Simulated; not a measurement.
A plane-wave DFT run (scalar-relativistic PAW potentials unless the input names others): input and command.

```yaml
crystal:
  lattice:
    - [0.0, 3.16718774, 3.21616487]
    - [3.16718774, 0.0, 3.21616487]
    - [3.16718774, 3.16718774, 0.0]
  atoms:
    - { symbol: Sn, position: [0.0, 0.0, 0.0] }
    - { symbol: S, position: [0.75, 0.75, 0.75] }
basis:
  ecutwfc: 420
kpoints:
  mp_grid: { grid: [10, 10, 10] }
hamiltonian:
  xc: pbe
  dispersion: d3bj
scf:
  occupations: { method: gaussian, width: 0.03 }
  mixing: { preconditioner: none }
output:
  forces: true
  eigenvalues: true
  stress: true
```

```bash
dft run input.yaml --threads 1 --pin off --max-ram 2560MiB --backend cpu --events-out ev --progress --plain --runs-dir out
```

Abridged log:
```
Basis set: ecut = 420 eV, 1243 PW (Γ), exchange–correlation on 64×64×60 points (8 copies of the dense FFT grid, shifted against one another)
Bands: 14, of which v1, the nominal top of the filled ones, is band 10 counted from 1 (9 counted from 0)
Symmetry: 8 space group operations
k-points: 102 of 1000 (time reversal used)
SCF iter   1: F=—  HF=-6927.085330 eV  |F-HF|=—  |Δ(HF+E_count)|=         —  Δρ=2.38e-3  dr2=8.41e-3  ethr=1.77e-3  ⟨swp⟩=6.4  Hψ=8924  notcnv=0
SCF iter   2: F=—  HF=-6927.084293 eV  |F-HF|=—  |Δ(HF+E_count)|=   1.04e-3  Δρ=1.41e-3  dr2=1.91e-3  ethr=4.21e-5  ⟨swp⟩=2.2  Hψ=3229  notcnv=0
SCF iter   3: F=—  HF=-6927.084235 eV  |F-HF|=—  |Δ(HF+E_count)|=   5.73e-5  Δρ=5.70e-4  dr2=2.88e-4  ethr=9.55e-6  ⟨swp⟩=2.0  Hψ=1774  notcnv=0
SCF iter   4: F=—  HF=-6927.084720 eV  |F-HF|=—  |Δ(HF+E_count)|=   4.85e-4  Δρ=2.44e-4  dr2=3.67e-5  ethr=1.44e-6  ⟨swp⟩=2.0  Hψ=2854  notcnv=0
SCF iter   5: F=—  HF=-6927.084735 eV  |F-HF|=—  |Δ(HF+E_count)|=   1.53e-5  Δρ=9.62e-5  dr2=3.43e-6  ethr=1.84e-7  ⟨swp⟩=2.0  Hψ=2448  notcnv=0
SCF iter   6: F=—  HF=-6927.084736 eV  |F-HF|=—  |Δ(HF+E_count)|=   7.18e-7  Δρ=7.02e-5  dr2=1.98e-6  ethr=1.72e-8  ⟨swp⟩=2.0  Hψ=2449  notcnv=0
SCF iter   7: F=—  HF=-6927.084735 eV  |F-HF|=—  |Δ(HF+E_count)|=   7.80e-7  Δρ=3.10e-5  dr2=3.86e-7  ethr=9.89e-9  ⟨swp⟩=2.0  Hψ=1950  notcnv=0
SCF iter   8: F=-6927.084735 eV  HF=-6927.084735 eV  |F-HF|=1.41e-8  |Δ(HF+E_count)|=   1.82e-7  Δρ=6.55e-6  dr2=1.55e-8  ethr=5.00e-10  ⟨swp⟩=5.1  Hψ=5325  notcnv=0
SCF 1 converged in 8 iterations: F = -6927.084735 eV  dr2 = 1.55e-8
SCF converged after 8 iterations
Free energy (F): -6927.084735 eV
Harris-Foulkes:  -6927.084735 eV  (|F-HF|=1.41e-8)
Internal energy: -6927.084598 eV  (E = F + TS)
E sigma→0 (E₀):  -6927.084666 eV
Entropy (-TS):   -0.000137 eV (-0.069 meV/atom)
Fermi energy:    5.738000 eV
  E_disp       = -0.500169  (pairwise vdW)
--- Forces (eV/Å), atoms counted from 1 ---
  atom   1  Sn     0.00000000     0.00000000     0.00000000
  atom   2  S      0.00000000     0.00000000     0.00000000
--- Stress (GPa, compression-positive) ---
        2.304880       0.000000       0.000000
        0.000000       2.304880       0.000000
        0.000000       0.000000       2.471221
  P = ⅓ Tr σ = 2.3603 GPa (23.603 kbar)
```

Apart from outputs and empty bands, the input differs from a reference run on usual settings in scf.mixing.preconditioner: not typed → "none". The reference, at the same geometry (not necessarily relaxed), gave pressure 2.36 GPa, largest force 0.000 eV/Å, no gap on the mesh. This run converged in 8 SCF iterations (reference: 6) with an energy at zero smearing within 0.01 meV/atom of the reference's, pressure 2.36 GPa, largest force 0.000 eV/Å, no gap on the mesh.

It took 7.8 s on 1 thread of Intel(R) Xeon(R) Processor @ 2.70GHz, on a shared host, peak memory 0.42 GiB.